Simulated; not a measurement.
**BCl₃: reading a single point**

```
CELL_PARAMETERS angstrom
6.05512 0.00000 0.00000
-3.02756 5.24389 0.00000
0.00000 0.00000 6.52320
ATOMIC_POSITIONS crystal
Cl 0.04550 0.37630 0.25000
Cl 0.66920 0.04550 0.75000
Cl 0.62370 0.66920 0.25000
Cl 0.95450 0.62370 0.75000
Cl 0.33080 0.95450 0.25000
Cl 0.37630 0.33080 0.75000
B 0.33330 0.66670 0.25000
B 0.66660 0.33330 0.75000
```

Method: r2SCAN, no spin polarisation; PAW, plane waves to 500 eV, 5×5×4 Γ-centred mesh, methfessel-paxton occupations (width 0.1679 eV), atoms fixed.

**Question.** Is it stable against the elements?

**Answer.** -1.12 eV an atom against the elements' usual phases (free molecules for gases, crystals otherwise, with no correction for O₂ or N₂), so it is bound against them; other compounds may still compete. Relaxing would lower it.

**Question.** What is the character of the valence top and the conduction bottom?

**Answer.** Within 0.7 eV of the edges, the states project mainly on Cl p (100 %) below the gap and on B p (63 %) and Cl p (27 %) above it.

**Question.** Which atom feels the largest force, and which way?

**Answer.** The largest is on Cl3 (and as large on other atoms): 0.31 eV/Å, components (-0.30, 0.04, 0.00). It makes 8° with the line to a nearest neighbour, B7 at 1.75 Å, pointing towards it.

**Question.** What does the stress say?

**Answer.** The pressure is -0.4 GPa (compression positive), so with the atoms held at these fractions the cell is close to zero pressure. The principal stresses -0.9, -0.9, 0.5 GPa differ, so its shape would change too.

**Question.** Which element gives electrons and which takes them?

**Answer.** Bader charges in e: B +2.11, Cl -0.70. In the mean B gives up most and Cl takes most.

**Question.** What is the band gap?

**Answer.** The gap is 4.86 eV, indirect (the least direct gap found is 5.29 eV). A semilocal functional usually gives too small a gap.

Origin: a database entry at a rescaled volume. Caveats: wide smearing.

Timing: the run behind this (8 atoms in its input) needed 99 s on one thread (processor not recorded). The program was a development build.
